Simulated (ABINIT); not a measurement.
A run of ABINIT 10.8.3 (patched build):

The input run.abi:

```
# Datasets
ndtset 2

# Pseudopotentials
pp_dirpath "./"
pseudos "Gd.GGA_PBE-JTH.xml, Al.GGA_PBE-JTH.xml, O.GGA_PBE-JTH.xml"

# Structure
acell 3*1.0 Angstrom
rprim
     3.7353280000     0.0000000000     0.0000000000
     0.0000000000     3.7353280000     0.0000000000
     0.0000000000     0.0000000000     3.7353280000
ntypat 3
znucl 64 13 8
natom 5
typat 1 2 3 3 3
xred
            0.0            0.0            0.0
            1/2            1/2            1/2
            1/2            1/2            0.0
            1/2            0.0            1/2
            0.0            1/2            1/2

# Plane-wave basis
ecut 19.0
pawecutdg 38.0
pawxcdev 0

# k points
kptopt 2
ngkpt 4 4 4
nshiftk 1
shiftk 0.0 0.0 0.0

# Exchange and correlation
ixc 11

# Bands and occupations
nband 29
occopt 3
tsmear 0.00183747

# Spin
nsppol 2
spinat
     0.0000000000     0.0000000000     7.0000000000
     0.0000000000     0.0000000000     0.0000000000
     0.0000000000     0.0000000000     0.0000000000
     0.0000000000     0.0000000000     0.0000000000
     0.0000000000     0.0000000000     0.0000000000
nsym 1

# DFT+U
usepawu 1
lpawu 3 -1 -1
upawu 4.0 0.0 0.0 eV
jpawu 0.0 0.0 0.0 eV
dmatpuopt 2

# SCF cycle
nstep 120
tolvrs 1.0e-9

# Output
prteig 0
prtebands 0
prtden 0
prtwf 0

# Linear response
irdwfk 1
macro_uj 1
pawujat 1
pawujv1 -0.1 eV
pawujv2 0.1 eV
```

Contents of gs.abi:

```
# Pseudopotentials
pp_dirpath "./"
pseudos "Gd.GGA_PBE-JTH.xml, Al.GGA_PBE-JTH.xml, O.GGA_PBE-JTH.xml"

# Structure
acell 3*1.0 Angstrom
rprim
     3.7353280000     0.0000000000     0.0000000000
     0.0000000000     3.7353280000     0.0000000000
     0.0000000000     0.0000000000     3.7353280000
ntypat 3
znucl 64 13 8
natom 5
typat 1 2 3 3 3
xred
            0.0            0.0            0.0
            1/2            1/2            1/2
            1/2            1/2            0.0
            1/2            0.0            1/2
            0.0            1/2            1/2

# Plane-wave basis
ecut 19.0
pawecutdg 38.0
pawxcdev 0

# k points
kptopt 2
ngkpt 4 4 4
nshiftk 1
shiftk 0.0 0.0 0.0

# Exchange and correlation
ixc 11

# Bands and occupations
nband 29
occopt 3
tsmear 0.00183747

# Spin
nsppol 2
spinat
     0.0000000000     0.0000000000     7.0000000000
     0.0000000000     0.0000000000     0.0000000000
     0.0000000000     0.0000000000     0.0000000000
     0.0000000000     0.0000000000     0.0000000000
     0.0000000000     0.0000000000     0.0000000000
nsym 1

# DFT+U
usepawu 1
lpawu 3 -1 -1
upawu 4.0 0.0 0.0 eV
jpawu 0.0 0.0 0.0 eV
dmatpuopt 2

# SCF cycle
nstep 120
tolvrs 1.0e-9

# Output
prteig 0
prtebands 0
prtden 0
```

Potentials or basis: JTH PAW PBE v2.0.

Launch:

```bash
$ abinit gs.abi > log 2>&1
$ ln -s gso_WFK runi_DS1_WFK
$ ln -s gso_WFK runi_DS2_WFK
$ abinit run.abi > log 2>&1
$ lruj runo_DS1_LRUJ.nc runo_DS2_LRUJ.nc > lruj.log 2>&1
```

Hardware: 1 thread of Arm Neoverse V1 (shared host).

**Question.** Estimate the wall time of this run.

**Answer.** It took 7.9 min on 1 thread of Arm Neoverse V1, with other jobs on the host, peak memory 0.2 GiB. Counts: scf iterations 52, mpi ranks 1, k points 36, bands 29, plane waves 1402.
